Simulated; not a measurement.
**Strain response of AlGaN2**

Computed with an electronic-structure code, DFT PBE, scalar-relativistic, plane waves, PAW. Settings: 420 eV cutoff, 8×8×6 k-mesh, Gaussian smearing of 0.02 eV, no spin polarisation.

The relaxed crystal:

```yaml
crystal:
  lattice:
    - [3.16827, 0.00000, 0.00000]
    - [0.00000, 3.16827, 0.00000]
    - [0.00000, 0.00000, 4.46314]
  atoms:
    - { symbol: Al, position: [0.50000, 0.50000, 0.50000] }
    - { symbol: Ga, position: [0.00000, 0.00000, 0.00000] }
    - { symbol: N, position: [0.50000, 0.00000, 0.73827] }
    - { symbol: N, position: [0.00000, 0.50000, 0.26173] }
```

Deformation: biaxial strain in the a-b plane, with the length and tilt of c and the atoms relaxed, all within the symmetry that the strain leaves. Energies are extrapolated to zero smearing. Gaps are Kohn–Sham gaps over the whole zone.

```csv
strain (%),ΔE (meV/atom),a (Å),b (Å),c (Å),gap (eV)
-6.0,76.9,2.978,2.978,4.722,2.85
-4.0,32.5,3.042,3.042,4.641,2.80
-2.0,7.7,3.105,3.105,4.555,2.73
+0.0,0.0,3.168,3.168,4.463,2.65
+2.0,6.9,3.232,3.232,4.365,2.56
+4.0,26.4,3.295,3.295,4.260,2.40
+6.0,56.5,3.358,3.358,4.148,2.19
```

(1) What stiffness (1/V) d²E/dε² at zero strain does a cubic fit over all points give?

(2) How does the free axis c answer a small strain?

(3) How fast does the gap move with strain on either side?

Answers

(1) A cubic fit gives (1/V) d²E/dε² = 531 GPa at zero strain (twice the biaxial modulus).

(2) Between the innermost points its strain is -1.06 times the applied one.

(3) -41 meV per percent on the compressed side and -42 meV per percent on the stretched side; it is direct at -2.0 %, indirect at zero and direct at +2.0 %.

Cost: 14 of the runs behind this (inputs of 4 atoms) took 2 to 32 s of wall time each (median 10 s), on one thread of Arm Neoverse V2 or Intel Xeon 6975P-C (Granite Rapids). Of these: PBE single point, 2 s; PBE cell relaxation (6 runs), 26 to 32 s each. Launch command: `dft run input.yaml --threads 1 --pin off --max-ram 2560MiB --backend cpu --events-out ev --progress --plain --runs-dir out`. Each time covers all that its run computed. The hosts were shared, and the program was a development build.
